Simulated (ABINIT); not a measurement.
# MoW (Cmmm) in ABINIT: single point with LDA

Aim: the single point of MoW with LDA.

Program: ABINIT 10.8.3 (patched build). These are calculated values, not measurements. Logs are shortened: lines on timing, memory, paths and dates and some standing lists are left out, and cuts for length are marked. The log counts tension as positive stress, the text compression.

### Step 1. The undisturbed crystal

It takes space group Cmmm (No. 65, orthorhombic). Conventional cell: a = 3.159 Å, b = 4.469 Å, c = 4.487 Å, α = 90.00°, β = 90.00°, γ = 90.00°. W (site symmetry mmm) has 4 W at 2.74 Å and 4 Mo at 2.74 Å as nearest neighbours. Mo (site symmetry mmm) is surrounded by 4 Mo at 2.74 Å and 4 W at 2.74 Å.

The cell comes from a database or a generator and needn't be the stable form of this composition.

### Step 2. Single point, LDA (cell relaxed)

Contents of run.abi:

```
# Pseudopotentials
pp_dirpath "./"
pseudos "W.upf, Mo.upf"

# Structure
acell 3*1.0 Angstrom
rprim
     1.5709172500    -2.2162404600     0.0000000000
     1.5709172500     2.2162404600     0.0000000000
     0.0000000000     0.0000000000     4.3765910600
ntypat 2
znucl 74 42
natom 2
typat 1 2
xred
     0.5000000000     0.5000000000     0.5000000000
     0.0000000000     0.0000000000     0.0000000000
chkprim 0
chksymtnons 0
tolsym 1.0e-6

# Plane-wave basis
ecut 40.0

# k points
kptopt 1
ngkpt 8 8 4
nshiftk 1
shiftk 0.0 0.0 0.0

# Exchange and correlation
ixc 7

# Bands and occupations
nband 18
occopt 3
tsmear 0.05 eV

# SCF cycle
nstep 100
tolvrs 1.0e-10

# Output
iomode 3
prtwf 0
prtden 0
prteig 0
prtebands 0
enunit 1
```

Potentials or basis: PseudoDojo NC SR LDA v0.4.1 standard.

Command:

```
mpirun --bind-to none -np 4 abinit run.abi > log 2>&1
```

run.abo:

```text
.Version 10.8.3 of ABINIT
 Symmetries : space group Cm m m (# 65); Bravais oC (1-face-center ortho.)
================================================================================
 Values of the parameters that define the memory need of the present run
     intxc =       0    ionmov =       0      iscf =       7    lmnmax =       8
     lnmax =       8     mgfft =      48  mpssoang =       4    mqgrid =    3001
     natom =       2  nloc_mem =       1    nspden =       1   nspinor =       1
    nsppol =       1      nsym =       8    n1xccc =    2501    ntypat =       2
    occopt =       3   xclevel =       1
       mpw =        2504          nfft =       43200          nkpt =          63
================================================================================
================================================================================

--------------------------------------------------------------------------------
------------- Echo of variables that govern the present computation ------------
--------------------------------------------------------------------------------
 -outvars: echo values of preprocessed input variables --------
            acell      1.8897261259E+00  1.8897261259E+00  1.8897261259E+00 Bohr
              amu      1.83850000E+02  9.59400000E+01
          chkprim           0
      chksymtnons           0
             ecut      4.00000000E+01 Hartree
           enunit           1
                       outvar_i_n : Printing only first  50 k-points.
              ixc           7
                       outvar_i_n : Printing only first  50 k-points.
         kptrlatt        8    0    0      0    8    0      0    0    4
          kptrlen      3.30822339E+01
            natom           2
            nband          18
            ngfft          30      30      48
             nkpt          63
            nstep         100
             nsym           8
           ntypat           2
                       prtocc : prtvol=0, do not print more k-points.
           occopt           3
           prtden           0
        prtebands           0
           prteig           0
            prtwf           0
            rprim      1.5709172500E+00 -2.2162404600E+00  0.0000000000E+00
                       1.5709172500E+00  2.2162404600E+00  0.0000000000E+00
                       0.0000000000E+00  0.0000000000E+00  4.3765910600E+00
          spgroup          65
           tolsym      1.00000000E-06
           tolvrs      1.00000000E-10
           tsmear      1.83746611E-03 Hartree
            typat      1  2
                       outvars : Printing only first  50 k-points.
           xangst      1.5709172500E+00  0.0000000000E+00  2.1882955300E+00
                       0.0000000000E+00  0.0000000000E+00  0.0000000000E+00
            xcart      2.9686033690E+00  0.0000000000E+00  4.1352792342E+00
                       0.0000000000E+00  0.0000000000E+00  0.0000000000E+00
             xred      5.0000000000E-01  5.0000000000E-01  5.0000000000E-01
                       0.0000000000E+00  0.0000000000E+00  0.0000000000E+00
            znucl       74.00000   42.00000

================================================================================

 chkinp: Checking input parameters for consistency.

================================================================================
== DATASET  1 ==================================================================

--- !DatasetInfo
iteration_state: {dtset: 1, }
dimensions: {natom: 2, nkpt: 63, mband: 18, nsppol: 1, nspinor: 1, nspden: 1, mpw: 2504, }
cutoff_energies: {ecut:  40.0, pawecutdg:  -1.0, }
electrons: {nelect:   2.80000000E+01, charge:   0.00000000E+00, occopt:   3.00000000E+00, tsmear:   1.83746611E-03, }
meta: {optdriver: 0, ionmov: 0, optcell: 0, iscf: 7, paral_kgb: 0, }
...

 Exchange-correlation functional for the present dataset will be:
  LDA: Perdew-Wang 92 LSD fit to Ceperley-Alder data - ixc=7
  J.P.Perdew and Y.Wang, PRB 45, 13244 (1992)

 Real(R)+Recip(G) space primitive vectors, cartesian coordinates (Bohr,Bohr^-1):
 R(1)=  2.9686034 -4.1880875  0.0000000  G(1)=  0.1684294 -0.1193862  0.0000000
 R(2)=  2.9686034  4.1880875  0.0000000  G(2)=  0.1684294  0.1193862  0.0000000
 R(3)=  0.0000000  0.0000000  8.2705585  G(3)=  0.0000000  0.0000000  0.1209108
 Unit cell volume ucvol=  2.0565191E+02 bohr^3
 Angles (23,13,12)=  9.00000000E+01  9.00000000E+01  1.09340388E+02 degrees

 getcut: wavevector=  0.0000  0.0000  0.0000  ngfft=  30  30  48
         ecut(hartree)=     40.000   => boxcut(ratio)=   2.03850

--- Pseudopotential description ------------------------------------------------
- pspini: atom type   1  psp file is ./W.upf
12 -1012 3 -1 1380                            pspcod,pspxc,lmax,lloc,mmax
     nproj     2     2     2     2

- pspini: atom type   2  psp file is ./Mo.upf
12 -1012 2 -1 1602                            pspcod,pspxc,lmax,lloc,mmax
     nproj     2     2     2     0

   7.60174224E+02                                ecore*ucvol(ha*bohr**3)
--------------------------------------------------------------------------------

================================================================================

--- !BeginCycle
iteration_state: {dtset: 1, }
solver: {iscf: 7, nstep: 100, nline: 4, wfoptalg: 0, }
tolerances: {tolvrs: 1.00E-10, }
...

     iter   Etot(hartree)      deltaE(h)  residm     vres2
 ETOT  1  -146.08168613121    -1.461E+02 2.548E-01 1.108E+03
 ETOT  2  -145.15248538393     9.292E-01 1.134E-01 9.227E+03
 ETOT  3  -146.28914684518    -1.137E+00 4.686E-02 4.156E+01
 ETOT  4  -146.29488391119    -5.737E-03 1.273E-02 4.574E+00
 ETOT  5  -146.29549693437    -6.130E-04 3.240E-03 7.341E-02
 ETOT  6  -146.29550722103    -1.029E-05 1.947E-03 2.285E-04
 ETOT  7  -146.29550734355    -1.225E-07 2.185E-03 1.066E-06
 ETOT  8  -146.29550735214    -8.593E-09 9.657E-04 8.992E-08
 ETOT  9  -146.29550735308    -9.425E-10 1.159E-03 3.129E-08
 ETOT 10  -146.29550735320    -1.215E-10 9.992E-04 1.839E-10
 ETOT 11  -146.29550735322    -1.543E-11 1.261E-03 6.949E-11

 At SCF step   11       vres2   =  6.95E-11 < tolvrs=  1.00E-10 =>converged.

 Cartesian components of stress tensor (hartree/bohr^3)
  sigma(1 1)=  2.03503847E-06  sigma(3 2)=  0.00000000E+00
  sigma(2 2)=  2.07446317E-06  sigma(3 1)=  0.00000000E+00
  sigma(3 3)=  1.93531110E-06  sigma(2 1)=  0.00000000E+00

--- !ResultsGS
iteration_state: {dtset: 1, }
comment   : Summary of ground state results
lattice_vectors:
- [  2.9686034,  -4.1880875,   0.0000000, ]
- [  2.9686034,   4.1880875,   0.0000000, ]
- [  0.0000000,   0.0000000,   8.2705585, ]
lattice_lengths: [   5.13349,    5.13349,    8.27056, ]
lattice_angles: [ 90.000,  90.000, 109.340, ] # degrees, (23, 13, 12)
lattice_volume:   2.0565191E+02
convergence: {deltae: -1.543E-11, res2:  6.949E-11, residm:  1.261E-03, diffor: null, }
etotal    :  -1.46295507E+02
entropy   :   0.00000000E+00
fermie    :   6.90196899E-01
cartesian_stress_tensor: # hartree/bohr^3
- [  2.03503847E-06,   0.00000000E+00,   0.00000000E+00, ]
- [  0.00000000E+00,   2.07446317E-06,   0.00000000E+00, ]
- [  0.00000000E+00,   0.00000000E+00,   1.93531110E-06, ]
pressure_GPa:  -5.9282E-02
xred      :
- [  5.0000E-01,   5.0000E-01,   5.0000E-01,  W]
- [  0.0000E+00,   0.0000E+00,   0.0000E+00, Mo]
cartesian_forces: # hartree/bohr
- [ -0.00000000E+00,  -0.00000000E+00,  -0.00000000E+00, ]
- [ -0.00000000E+00,  -0.00000000E+00,  -0.00000000E+00, ]
force_length_stats: {min:   0.00000000E+00, max:   0.00000000E+00, mean:   0.00000000E+00, }
...

 Integrated electronic density in atomic spheres:
 ------------------------------------------------
 Atom  Sphere_radius  Integrated_density
    1        2.00000         10.20309921
    2        2.00000         10.54207753
================================================================================

 ----iterations are completed or convergence reached----

 Mean square residual over all n,k,spin=   19.669E-07; max=  12.614E-04
 reduced coordinates (array xred) for    2 atoms
       0.500000000000      0.500000000000      0.500000000000
       0.000000000000      0.000000000000      0.000000000000
 rms dE/dt=  0.0000E+00; max dE/dt=  0.0000E+00; dE/dt below (all hartree)
    1       0.000000000000      0.000000000000      0.000000000000
    2       0.000000000000      0.000000000000      0.000000000000

 cartesian coordinates (angstrom) at end:
    1      1.57091725000000     0.00000000000000     2.18829553000000
    2      0.00000000000000     0.00000000000000     0.00000000000000

 cartesian forces (hartree/bohr) at end:
    1     -0.00000000000000    -0.00000000000000    -0.00000000000000
    2     -0.00000000000000    -0.00000000000000    -0.00000000000000
 frms,max,avg= 0.0000000E+00 0.0000000E+00   0.000E+00  0.000E+00  0.000E+00 h/b

 cartesian forces (eV/Angstrom) at end:
    1     -0.00000000000000    -0.00000000000000    -0.00000000000000
    2     -0.00000000000000    -0.00000000000000    -0.00000000000000
 frms,max,avg= 0.0000000E+00 0.0000000E+00   0.000E+00  0.000E+00  0.000E+00 e/A
 length scales=  1.889726125908  1.889726125908  1.889726125908 bohr
              =  1.000000000000  1.000000000000  1.000000000000 angstroms
 Fermi (or HOMO) energy (eV) =  18.78121   Average Vxc (eV)= -14.27728
 Eigenvalues (   eV  ) for nkpt=  63  k points:
 kpt#   1, nband= 18, wtk=  0.00391, kpt=  0.0000  0.0000  0.0000 (reduced coord)
 -55.17423  -42.14041  -19.63806  -19.00587  -18.74550  -16.15383  -15.78038  -15.57137
  10.11553   13.00378   15.18207   17.33392   17.55529   17.57339   20.37374   20.59345
  20.60141   21.20801
 prteigrs : prtvol=0 or 1, do not print more k-points.

--- !EnergyTerms
iteration_state     : {dtset: 1, }
comment             : Components of total free energy in Hartree
kinetic             :  4.26581173796600E+01
hartree             :  1.64489034348007E+01
xc                  : -2.67752776036173E+01
Ewald energy        : -1.20840969405211E+02
psp_core            :  3.69641211425947E+00
local_psp           : -8.28410628410517E+01
non_local_psp       :  2.13586082138043E+01
internal            : -1.46295268707356E+02
'-kT*entropy'       : -2.38645864085004E-04
total_energy        : -1.46295507353220E+02
total_energy_eV     : -3.98090355664022E+03
band_energy         : -8.09772956329074E+00
...

 Cartesian components of stress tensor (hartree/bohr^3)
  sigma(1 1)=  2.03503847E-06  sigma(3 2)=  0.00000000E+00
  sigma(2 2)=  2.07446317E-06  sigma(3 1)=  0.00000000E+00
  sigma(3 3)=  1.93531110E-06  sigma(2 1)=  0.00000000E+00

-Cartesian components of stress tensor (GPa)         [Pressure= -5.9282E-02 GPa]
- sigma(1 1)=  5.98728988E-02  sigma(3 2)=  0.00000000E+00
- sigma(2 2)=  6.10328137E-02  sigma(3 1)=  0.00000000E+00
- sigma(3 3)=  5.69388182E-02  sigma(2 1)=  0.00000000E+00

== END DATASET(S) ==============================================================
================================================================================

 -outvars: echo values of variables after computation  --------
            acell      1.8897261259E+00  1.8897261259E+00  1.8897261259E+00 Bohr
           etotal     -1.4629550735E+02
            fcart     -0.0000000000E+00 -0.0000000000E+00 -0.0000000000E+00
                      -0.0000000000E+00 -0.0000000000E+00 -0.0000000000E+00
            rprim      1.5709172500E+00 -2.2162404600E+00  0.0000000000E+00
                       1.5709172500E+00  2.2162404600E+00  0.0000000000E+00
                       0.0000000000E+00  0.0000000000E+00  4.3765910600E+00
           strten      2.0350384672E-06  2.0744631730E-06  1.9353110956E-06
                       0.0000000000E+00  0.0000000000E+00  0.0000000000E+00
           xangst      1.5709172500E+00  0.0000000000E+00  2.1882955300E+00
                       0.0000000000E+00  0.0000000000E+00  0.0000000000E+00
             xred      5.0000000000E-01  5.0000000000E-01  5.0000000000E-01
                       0.0000000000E+00  0.0000000000E+00  0.0000000000E+00
 Calculation completed.
```

Wall time 15 s (4 MPI ranks of AMD EPYC 9R45 (Zen 5), shared host); peak memory 0.28 GiB.

Results:

| Property | Result |
| --- | --- |
| Free energy | -3980.9036 eV |
| Pressure | -0.1 GPa |
| Band gap on the k mesh | none (metal or under the smearing width) |
| Valence electrons inside the program's atomic spheres | W 10.20; Mo 10.54 |

Spin-orbit coupling is left out, which matters for the levels of W.
